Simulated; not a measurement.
# A run on Pd$_{3}$Au that went wrong

Intended: Pd$_{3}$Au, PBE, plane waves and PAW. The input:

```yaml
crystal:
  lattice:
    - [3.96767809, 0.0, 0.0]
    - [0.0, 3.96767809, 0.0]
    - [0.0, 0.0, 3.96767809]
  atoms:
    - { symbol: Pd, position: [0.5, 0.5, 0.0] }
    - { symbol: Pd, position: [0.5, 0.0, 0.5] }
    - { symbol: Pd, position: [0.0, 0.5, 0.5] }
    - { symbol: Au, position: [0.0, 0.0, 0.0] }
basis:
  ecutwfc: 420
kpoints:
  mp_grid: { grid: [10, 10, 10] }
hamiltonian:
  xc: pbe
scf:
  occupations: { method: gaussian, width: 0.1 }
  max_iter: 12
  convergence: { dr2_threshold: "1e-19 eV" }
output:
  forces: true
  stress: true
  eigenvalues: true
```

The program printed (HF is the Harris–Foulkes energy, dr2 the density residual in eV):

```text
Pseudopotential: Pd, paw, valence charge 18, recommended cutoff 420 eV (normal)
Pseudopotential: Au, paw, valence charge 19, recommended cutoff 420 eV (normal)
Crystal: 4 atoms, lattice volume = 62.461 Å³
Basis set: ecut = 420 eV, 1213 PW (Γ), exchange–correlation on 54×54×54 points (8 copies of the dense FFT grid, shifted against one another)
Bands: 44, of which v1, the nominal top of the filled ones, is band 37 counted from 1 (36 counted from 0)
Symmetry: 48 space group operations
Space group: Pm-3m (ITA 221), of the structure as read, at distance tolerance 4.0e-5 Å
k-points: 56 of 1000
Initial density: superposition of atomic densities, corrected by the library's trained network
SCF iter   1: HF=-34068.107210 eV  Δρ=8.55e-3  dr2=3.79e-2
SCF iter   2: HF=-34068.102467 eV  Δρ=4.23e-3  dr2=1.12e-2
SCF iter   3: HF=-34068.100387 eV  Δρ=6.33e-4  dr2=4.27e-4
SCF iter   4: HF=-34068.100293 eV  Δρ=1.73e-4  dr2=3.03e-5
   ...
SCF iter  10: HF=-34068.100275 eV  Δρ=5.59e-8  dr2=1.47e-12
SCF iter  11: HF=-34068.100275 eV  Δρ=1.31e-8  dr2=9.55e-14
SCF iter  12: HF=-34068.100275 eV  Δρ=2.86e-9  dr2=4.07e-15
Error: did not converge after 12 iterations: dr2 = 4.07e-15 (threshold 1.00e-19), under the density mixer `msr1`, which `scf.mixing.algorithm: auto` chose by the deck's other keys (type `scf.mixing.algorithm: msr1` to keep it); raise `scf.max_iter`, which need not help a stalled SCF …
```

Question: Which fault does the input hold?
A. An atom left out of the cell, with fixed occupations
B. An SCF threshold too tight for the iterations allowed
C. Cartesian positions typed as fractional ones
D. A relaxation cut at too few steps
E. A smearing that washes the moments out

Answer: B. The residual can't fall so far within the iterations allowed. The cure is the default threshold.

Fix:

```diff
 scf:
-  max_iter: 12
-  convergence: { dr2_threshold: "1e-19 eV" }
```

The mended run converges, with a pressure of 3.56 GPa, no gap.

Run times: of two timed runs behind this (inputs of 4 atoms; 1 unconverged or failed), the shorter lasted 2.3 s of wall time and the longer 2.6 s, on 2 threads (processor not recorded). The program was a development build.
